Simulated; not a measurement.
Set up this calculation, as the native input.

```
Task                : single point
Functional          : PBE
Potentials or basis : all-electron LAPW, scalar-relativistic
Cutoff              : 163 eV (chosen from the basis error)
Basis error allowed : 0.001 eV/atom
k mesh              : 7 × 7 × 7
Occupations         : gaussian, width 0.02 eV
Spin                : no spin polarisation
```

The system is LaTe.

```
La Te
1.0
     0.00000    3.21800    3.21800
     3.21800    0.00000    3.21800
     3.21800    3.21800    0.00000
La Te
1 1
Cartesian
  0.0000 0.0000 0.0000
  3.2180 3.2180 3.2180
```

One way to write it, as run:

input.yaml

```yaml
crystal:
  lattice:
    - [0.0, 3.218, 3.218]
    - [3.218, 0.0, 3.218]
    - [3.218, 3.218, 0.0]
  atoms:
    - { symbol: La, position: [0.0, 0.0, 0.0] }
    - { symbol: Te, position: [0.5, 0.5, 0.5] }
kpoints:
  mp_grid: { grid: [7, 7, 7] }
scf:
  occupations: { method: gaussian, width: 0.02 }
hamiltonian:
  xc: pbe
  pseudopotentials: { kind: all_electron, lapw: { basis_error: 0.001 } }
output:
  forces: true
  stress: true
  eigenvalues: true
```

Potentials or basis: all-electron LAPW, scalar-relativistic.

Launch:

```console
$ dft run input.yaml --threads 2 --pin off --max-ram 6144MiB --backend cpu --events-out ev --progress --plain --runs-dir out
```

Results of the run:

| Property | Result |
| --- | --- |
| Pressure | 1.4 GPa |
| Band gap on the k mesh | none (metal or under the smearing width) |

It took 3.9 s on 2 threads of Intel(R) Xeon(R) Platinum 8375C CPU @ 2.90GHz (Ice Lake), with other jobs on the host, peak memory 0.32 GiB.
